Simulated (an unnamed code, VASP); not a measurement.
**One calculation of ZrO2, two programs**

```
Zr O
1.0
     5.42060    0.00000    0.00000
    -1.93807    5.06841    0.00000
    -1.70992   -2.48582    4.88659
Zr O
3 6
Direct
  0.50000 0.00000 0.00000
  0.68254 0.81711 0.49966
  0.31746 0.18289 0.50034
  0.32644 0.82661 0.23045
  0.87397 0.03165 0.28554
  0.46460 0.62533 0.71211
  0.12603 0.96835 0.71446
  0.53540 0.37467 0.28789
  0.67356 0.17339 0.76955
```

The cell comes from a database or a generator and needn't be the stable form of this composition.

Alike in both runs: task single point; functional PBE; k mesh 6 × 6 × 6; occupations fermi-dirac, width 0.05 eV; no spin polarisation.

```csv
,VASP,unnamed code
version,VASP 6.6.1,unnamed code
potentials or method,"VASP PAW PBE potentials, release 64 (Zr_sv, O)",unnamed-code PAW
plane-wave cutoff (eV),520,420
valence electrons in the cell,72,72
```

The unnamed code gave:

| Quantity | Value |
| --- | --- |
| gap on the k mesh at the Fermi level (eV) | 4.07 |
| least direct gap on the mesh (eV) | 4.45 |
| pressure (GPa) | 2.4 |
| largest component of the traceless stress (GPa) | 0.06 |
| rms of the force components (eV/Å) | 0.051 |

Task: Which values does VASP return?

Result: gap on the k mesh at the Fermi level (eV): 4.06; least direct gap on the mesh (eV): 4.44; pressure (GPa): 2.6; largest component of the traceless stress (GPa): 0.03; rms of the force components (eV/Å): 0.057.

Atom by atom the forces differ by 0.008 eV/Å (rms over components).

Caveats: the pressure holds a Pulay correction of +0.5 GPa for the finite cutoff (unnamed code). A k mesh can miss the band edges. PBE gaps usually lie below the measured ones, often by a third to a half.

Time and hardware:

- unnamed code: 11 s of wall time on 4 threads of an Arm Neoverse V1, started by `dft run input.yaml --threads 4 --pin off --max-ram 11264MiB --backend cpu --events-out ev --progress --plain --runs-dir out`.

Each time is that of a single run on a shared host, so it is rough. A time includes anything else that the run computed. The unnamed code was a development build. These times show the scale of the cost.
